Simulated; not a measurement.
Li₃Bi (Fm-3m) from a database structure (r2SCAN geometry), in the program:

```cif
data_structure
_symmetry_space_group_name_H-M 'P 1'
_symmetry_Int_Tables_number 1
_cell_length_a 4.7386
_cell_length_b 4.7386
_cell_length_c 4.7386
_cell_angle_alpha 60.000
_cell_angle_beta 60.000
_cell_angle_gamma 60.000
_cell_volume 75.24
loop_
_atom_site_label
_atom_site_type_symbol
_atom_site_fract_x
_atom_site_fract_y
_atom_site_fract_z
_atom_site_occupancy
Li1 Li 0.75000 0.75000 0.75000 1
Li2 Li 0.50000 0.50000 0.50000 1
Li3 Li 0.25000 0.25000 0.25000 1
Bi1 Bi 0.00000 0.00000 0.00000 1
```

G0W0@r2SCAN with 283 empty bands, a screening cutoff of 140 eV and a 4×4×4 mesh (PAW, contour deformation) gives 1.064 eV over the mesh points, from an r2SCAN gap of 0.764 eV; it sums over 295 bands with 283 plane waves in the screening and a wave cutoff of 500 eV. G0W0 here is at a finite number of bands, screening cutoff and k mesh, not at the basis limit. No spin polarisation and no zero-point or thermal motion.

Q: Estimate the gap with potentials of the kind norm-conserving, with them a wave cutoff of 1034 eV.

A: 1.082 eV (+0.018 eV), from a Kohn-Sham gap of 0.763 eV.

Q: Another run gave a Kohn-Sham gap of 0.764 eV and a G0W0 gap of 1.098 eV, summing over 531 bands with 531 plane waves in the screening and a wave cutoff of 500 eV. What was changed?

A: Empty bands 519, screening cutoff 210 eV. The counts of bands and plane waves show that both rose or fell; the cutoff follows only within a few eV.

Q: Another run gave a Kohn-Sham gap of 0.764 eV and a G0W0 gap of 1.069 eV, summing over 295 bands with 283 plane waves in the screening and a wave cutoff of 500 eV. What was changed?

A: Frequency model Godby-Needs pole. Only the quasiparticle gap differs.

Q: Estimate the gap with starting point HSE06, with them a wave cutoff of 420 eV.

A: 1.086 eV (+0.022 eV), from a Kohn-Sham gap of 0.817 eV.

Spin-orbit coupling is left out; in compounds of Pb, Bi, Tl or Hg it can lower a gap by up to about 1 eV, split its edges or invert the bands.

Timing: 5 timed runs behind this (inputs of 4 atoms) needed 55 s to 4.6 min of wall time each (median 1.8 min), on 2 threads of Arm Neoverse V2. Launch command: `dft run input.yaml --threads 2 --pin off --max-ram 3686MiB --backend cpu --events-out ev --progress --plain --runs-dir out`. The hosts were shared with other jobs. The program was a development build.
